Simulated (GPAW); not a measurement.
# C (P-1) in GPAW: reference runs

Aim: a first look at C with PBE, on the cell as given.

Everything below comes from runs of GPAW 26.7.0. Logs are shortened: lines on timing, memory, paths and dates and some standing lists are left out, and cuts for length are marked. The log counts tension as positive stress, the text compression.

### Step 1. The cell of the first run

The typed cell holds 2 atoms: a = 2.522 Å, b = 2.522 Å, c = 2.522 Å, α = 60.00°, β = 60.00°, γ = 60.00°.

This isn't the form of C at room conditions, which is graphite.

### Step 2. Single point, PBE (all atoms moved at random, sigma 0.25 Å a component)

run.py

```python
from ase import Atoms
from ase.dft.bandgap import bandgap
from ase.io import write
from ase.units import Bohr, GPa
from gpaw import GPAW, PW
from gpaw.elf import elf_from_dft_calculation

atoms = Atoms(['C', 'C'],
              cell=[[0.0, 1.7834, 1.7834],
                    [1.7834, 0.0, 1.7834],
                    [1.7834, 1.7834, 0.0]],
              scaled_positions=[[0.49248239, 0.38838295, 0.46666113],
                                [0.75751761, 0.86161705, 0.78333887]],
              pbc=True)

calc = GPAW(mode=PW(800),
            xc='PBE',
            kpts={'size': (13, 13, 13), 'gamma': True},
            occupations={'name': 'fermi-dirac', 'width': 0.05},
            nbands=11,
            convergence={'density': 1e-05, 'energy': 1e-05},
            maxiter=150,
            txt='gpaw.txt')
atoms.calc = calc
energy = atoms.get_potential_energy()
forces = atoms.get_forces()
stress = atoms.get_stress()
calc.write('gs.gpw')
write('result.traj', atoms)
print(f'Energy: {energy:.6f} eV')
print('Forces (eV/A):')
print(forces.round(4))
print('Stress (GPa):', (stress / GPa).round(3))
print('Fermi level:', round(calc.get_fermi_level(), 4), 'eV')
print(f'Gap: {bandgap(calc)[0]:.4f} eV, direct: {bandgap(calc, direct=True)[0]:.4f} eV')

# fields on the real-space grid
write('density.cube', atoms, data=calc.get_pseudo_density() * Bohr**3)
write('potential.cube', atoms, data=calc.get_electrostatic_potential())
write('elf.cube', atoms, data=elf_from_dft_calculation(calc).data)
```

Potentials or basis: GPAW PAW data sets (gpaw-data 1.2.1), pw.

The run is started by

```console
$ OMP_NUM_THREADS=1 python run.py
```

gpaw.txt:

```text
__  _  _
 | _ |_)|_||  |
 |__||  | ||/\| - 26.7.0

Input parameters:
  mode=PW(ecut=800.0),
  convergence={'density': 1e-05, 'energy': 1e-05},
  kpts=MonkhorstPack(size=(13, 13, 13), gamma=True),
  maxiter=150,
  nbands=11,
  occupations=Occupations(name='fermi-dirac', width=0.05),
  xc=XC(name='PBE')

Diagonalizing LCAO Hamiltonian
Converting LCAO to pw mode

           C

       C

Atoms  # Å, Bohr magnetons
|   | symbol |        x |        y |        z |    initial magnetic moments |
|---|--------|----------|----------|----------|-----------------------------|
| 0 |      C | 1.524886 | 1.710537 | 1.570935 | ( 0.0000,  0.0000,  0.0000) |
| 1 |      C | 2.933614 | 2.747963 | 2.887565 | ( 0.0000,  0.0000,  0.0000) |

Unit cell  # Å
| periodic |        x |        y |        z |  lengths |    angles |
|----------|----------|----------|----------|----------|-----------|
|      yes | 0.000000 | 1.783400 | 1.783400 | 2.522108 | 60.000000 |
|      yes | 1.783400 | 0.000000 | 1.783400 | 2.522108 | 60.000000 |
|      yes | 1.783400 | 1.783400 | 0.000000 | 2.522108 | 60.000000 |

Number of symmetries: 1
Symmetry operations  # r_c * U_cc + t_c -> r_c
|   | kind |            matrix            |
|---|------|------------------------------|
| 0 |  E   |  1, 0, 0,  0, 1, 0,  0, 0, 1 |

BZ-sampling:
  Number of BZ points: 2197
  Number of IBZ points: 1099

  Monkhorst-Pack size: [13, 13, 13]
  Monkhorst-Pack shift: [0, 0, 0]

K-points  # in reciprocal-cell coordinates
|      |                                coordinates |     weight |
|------|--------------------------------------------|------------|
|    0 | (  0.00000000,   0.00000000,   0.00000000) | 0.00045517 |
|    1 | (  0.00000000,   0.00000000,   0.07692308) | 0.00091033 |
|    2 | (  0.00000000,   0.00000000,   0.15384615) | 0.00091033 |
|    3 | (  0.00000000,   0.00000000,   0.23076923) | 0.00091033 |
|    4 | (  0.00000000,   0.00000000,   0.30769231) | 0.00091033 |
|    5 | (  0.00000000,   0.00000000,   0.38461538) | 0.00091033 |
|    6 | (  0.00000000,   0.00000000,   0.46153846) | 0.00091033 |
|    7 | (  0.00000000,   0.07692308,  -0.46153846) | 0.00091033 |
|    8 | (  0.00000000,   0.07692308,  -0.38461538) | 0.00091033 |
|    9 | (  0.00000000,   0.07692308,  -0.30769231) | 0.00091033 |
|  ... |                                            |            |
| 1098 | (  0.46153846,   0.46153846,   0.46153846) | 0.00091033 |

Plane wave coefficients: 594
Cutoff: 800.0 eV

Spin-components: 1 (collinear spins)
Bands:           11
Projectors:      10
Spin-degeneracy: 2
Datatype:        complex128

Density:
  Valence electrons: 8.0
  Components: 1
  Grid points: [18 18 18]
  Charge: 0.0  # |e|

Potential:
  Grid points: [18 18 18]

species:
  C:
    name:    Carbon
    Z:       6.0
    valence: 4
    core:    2
    charge:  0.0  # [|e|]
    compensation charges:
      type: gauss
      rc: 0.20  # [Å]
      lmax: 2
    cutoffs:
      filter: 1.14  # [Å]
      core: 1.14  # [Å]
    projectors
    | kind |    occ | energy [eV] | rcut [Å] |
    |------|--------|-------------|----------|
    |   2s |  2.000 |     -13.751 |    0.635 |
    |   2p |  2.000 |      -5.284 |    0.635 |
    |    s |        |      13.461 |    0.635 |
    |    p |        |      21.927 |    0.635 |
    |    d |        |       0.000 |    0.635 |

    Using partial waves for C as LCAO basis

Reference energy: -2055.256231  # eV

eigensolver:
  PPCG
  Converge bands: occupied
  niter=2

density mixing:
  MSR1-Mixer
  Pratt-step length: 0.05
  Maximum mixing coefficient: 0.75
  Old densities: 10
  SVD Regularization: 0.005
  Good broyden scale: 1.0
  Trust region scale: 1.0
  Backstep threshold: 4.0
  History deletion threshold: 6.0
  Fourier metric: weight=20.0, sigma=0.015

occupation numbers:
  Fermi-Dirac:
    width: 0.0500  # eV

poisson solver:
  ecut: 6400.0  # eV

xc functional:
[... 9 lines left out ...]
|iter     | |      energy | eigst |  dens |
|---------|-|-------------|-------|-------|
|iter:   1| |  -15.355156 | +0.43 |       |
|iter:   2| |  -15.203526 | -2.43 | -0.76 |
|iter:   3| |  -14.283533 | -1.06 | -0.79 |
|iter:   4| |  -14.276458 | -2.47 | -1.50 |
|iter:   5| |  -14.277533 | -3.97 | -2.12 |
|iter:   6| |  -14.277556 | -5.71 | -3.03 |
|iter:   7| |  -14.277559c| -6.69 | -3.60 |
|iter:   8| |  -14.277560c| -8.34c| -4.43 |
|iter:   9| |  -14.277560c| -9.02c| -5.40c|

Converged in 9 steps
Energy contributions relative to reference atoms: (reference = -2055.256231)

Energy contributions:
  Kinetic:          32.443039
  Coulomb:         -26.337017
  Zero:              0.040247
  External:          0.000000
  Xc:              -20.422908
  Entropy:          -0.001842
  Spinorbit:         0.000000
  ----------------------------
  Free energy:     -14.278480
  Extrapolated:    -14.277560

dipole moment: (2.963459, 2.273721, 2.841423)  # |e|*Ang

Fermi level: 12.668
Eigenvalues  # (at kpt = [0.000, 0.000, 0.000])
| band index |      eig [eV] | occ [0-2] |
|------------|---------------|-----------|
|          0 |        -9.666 |     2.000 |
|          1 |         6.059 |     2.000 |
|          2 |        12.258 |     1.999 |
|          3 |        13.299 |     0.000 |
|          4 |        15.584 |     0.000 |
|          5 |        20.437 |     0.000 |
|          6 |        22.200 |     0.000 |
|          7 |        27.235 |     0.000 |
|          8 |        29.539 |     0.000 |
|          9 |        35.924 |     0.000 |
|         10 |        36.327 |     0.000 |

No gap
No difference between direct/indirect transitions

Forces  # eV/Ang
|        x |         y |        z |
|----------|-----------|----------|
|  7.70907 | -11.97861 |  6.78756 |  # C    0
| -7.70907 |  11.97862 | -6.78756 |  # C    1

Stress tensor  # eV/Ang^3
|         x |         y |         z |
|-----------|-----------|-----------|
| -0.389355 | -0.160720 | -0.445609 |
| -0.160720 | -0.852897 | -0.133040 |
| -0.445609 | -0.133040 | -0.424541 |

# Writing to gs.gpw (mode='')
```

Run time: 1.7 min. Hardware: 1 thread of AMD EPYC 9R14 (Zen 4), shared host; peak memory 0.36 GiB.

Results:

- Free energy: -14.2785 eV
- Pressure: 89.0 GPa
- Largest force: 15.779 eV/Å
- Band gap on the k mesh: none (metal or under the smearing width)

Forces on the atoms (eV/Å):
```
C     7.709 -11.979   6.788
C    -7.709  11.979  -6.788
```

Caveat: the pressure on the cell as given is tens of GPa; forces of over 1 eV/Å show positions far from the minimum, so gaps and moduli don't describe the material at rest.
